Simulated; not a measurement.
A sound run on GdTl3 (Pm-3m), no U (DFT, r2SCAN, PAW with the program's default frozen-core files, scalar-relativistic):

```yaml
crystal:
  lattice:
    - [4.69, 0.0, 0.0]
    - [0.0, 4.69, 0.0]
    - [0.0, 0.0, 4.69]
  atoms:
    - { symbol: Gd, position: [0.0, 0.0, 0.0], spin: 7.0 }
    - { symbol: Tl, position: [0.0, 0.5, 0.5] }
    - { symbol: Tl, position: [0.5, 0.0, 0.5] }
    - { symbol: Tl, position: [0.5, 0.5, 0.0] }
magnetization:
  spin_polarized: true
kpoints:
  mp_grid: { grid: [6, 6, 6] }
scf:
  occupations: { method: fermi_dirac, width: 0.05 }
hamiltonian:
  xc: r2scan
  pseudopotentials: { kind: paw }
output:
  forces: true
  stress: true
  eigenvalues: true
  hubbard: { sites: [{ species: Gd, l: f }] }
  populations: true
  write_density: true
  write_potential: true
  elf: true
  volumetric_format: npy
```

It converged in 17 iterations. Site moments (μB): Gd1 7.17, Tl2 -0.01, Tl3 -0.01, Tl4 -0.01. Cell moment 7.22 μB. Pressure 2.24 GPa.

The input is then changed, output keys apart:

```diff
-  mp_grid: { grid: [6, 6, 6] }
+  mp_grid: { grid: [3, 3, 3] }
+  hubbard: { sites: [{ species: Gd, l: f, u_eff: 6.0 }], double_counting: fll }
```

**Question.** How does the run end?

**Answer.** The calculation finished and met its thresholds. Free energy -43722.9576 eV against -43723.2367 eV (not comparable, since the functional, the files or the filling changed), cell moment 7.75 μB, pressure 2.75 GPa. These settings were drawn wide on purpose, so the numbers show their effect and aren't offered as converged values.
```
Gd: projections on atomic orbitals take those of the free atom [Kr 4d10] 4f7 5s2 5p6 5d1 6s2, of charge +0.00 (hamiltonian.pseudopotentials.projection_atoms); the dataset's partial waves leave at most 2.5e-4 of an orbital's norm unspanned inside its sphere
Tl: projections on atomic orbitals take those of the free atom [Xe 4f14] 5d10 6s2 6p1, of charge +0.00 (hamiltonian.pseudopotentials.projection_atoms); the dataset's partial waves leave at most 3.0e-5 of an orbital's norm unspanned inside its sphere
Engine: dft
Pseudopotentials: kind: paw
Pseudopotential: Gd, paw, valence charge 18, recommended cutoff 500 eV (meta_gga), Gd.paw
Pseudopotential: Tl, paw, valence charge 13, recommended cutoff 500 eV (meta_gga), Tl.paw
Functional definition: r2SCAN
  parameter k0 = 0.174
  parameter k1 = 0.065
  parameter a1 = 4.9479
  exchange = r2scan_x(k0 = k0, k1 = k1, a1 = a1)
  correlation = r2scan_c
Crystal: 4 atoms, lattice volume = 103.162 Å³
Basis set: ecut = 500 eV, 2601 PW (Γ), exchange–correlation on 144×144×144 points (64 copies of the dense FFT grid, shifted against one another)
Bands: 39, of which v1, the nominal top of the filled ones, is band 29 counted from 1 (28 counted from 0)
Symmetry: 48 space group operations
[...]
       -0.000000       2.752480       0.000000
        0.000000       0.000000       2.752480
  P = ⅓ Tr σ = 2.7525 GPa (27.525 kbar)
--- Band table (eV; the first three rows and the last of 8) ---
  k-point 0 ↑: bands = ["-34.6691", "-11.3996", "-11.3996", "-11.3996", "0.4800", "0.4800", "0.4800", "0.4916", "0.6647", "0.6647", "1.0379", "1.0379", "1.0379", "1.3017", "1.3017", "1.4952", "1.6190", "1.6190", "1.6190", "2.4509", "3.8040", "3.8040", "3.8040", "3.8099", "3.8099", "3.8099", "3.8188", "8.8808", "8.8808", "11.6100", "11.6100", "11.6100", "14.9652", "14.9652", "14.9652", "15.6253", " …
  k-point 1 ↑: bands = ["-34.6686", "-11.4295", "-11.4014", "-11.4014", "0.5389", "0.6661", "0.7076", "0.7076", "0.7455", "0.8594", "0.9739", "1.0594", "1.0594", "1.1464", "1.2876", "1.3179", "1.3179", "1.3613", "1.6192", "3.3800", "3.8039", "3.8120", "3.8120", "3.8172", "3.8221", "3.8221", "3.8239", "6.1850", "9.3838", "11.5838", "11.5838", "12.5958", "13.3896", "14.7136", "14.7136", "14.9187", " …
  k-point 2 ↑: bands = ["-34.6682", "-11.4271", "-11.4232", "-11.4029", "0.6713", "0.6913", "0.8172", "0.8263", "0.8589", "0.9021", "0.9563", "1.0490", "1.0770", "1.1168", "1.1534", "1.2200", "1.2407", "1.3534", "1.4046", "3.8045", "3.8045", "3.8109", "3.8153", "3.8191", "3.8252", "3.8312", "4.2545", "6.7423", "7.0730", "10.6462", "12.0946", "12.7922", "12.8894", "14.5857", "15.3652", "15.7331", " …
  k-point 3 ↓: bands = ["-30.8677", "-8.6777", "-8.6667", "-8.6667", "0.6329", "0.7456", "0.7456", "0.7551", "0.8870", "0.8870", "0.9994", "1.0185", "1.1256", "1.1256", "1.2062", "1.2062", "1.3562", "1.3562", "1.5550", "5.2290", "7.2037", "7.2037", "10.1669", "11.6961", "11.6961", "12.6477", "16.4091", "16.4091", "16.8558", "16.8926", "16.8926", "16.9243", "17.0173", "17.1206", "17.1206", "17.2335 …
Occupation matrices written to <dir>
--- Löwdin populations: 4 sites ---
  site symbol       q [e]    m [muB]
     0     Gd     17.4969     7.5716
     1     Tl     13.1427     0.0565
     2     Tl     13.1427     0.0565
     3     Tl     13.1427     0.0565
  spilling = 0.001313 (of n_electrons = 57.000000)
```

Cost: of two timed runs behind this (inputs of 4 atoms), the shorter took 6.9 s of wall time and the longer 27 s, on 2 threads of Arm Neoverse V1. Launch command: `dft run input.yaml --threads 2 --pin off --max-ram 6144MiB --backend cpu --events-out ev --progress --plain --runs-dir out`. The hosts were shared, and the program was a development build.
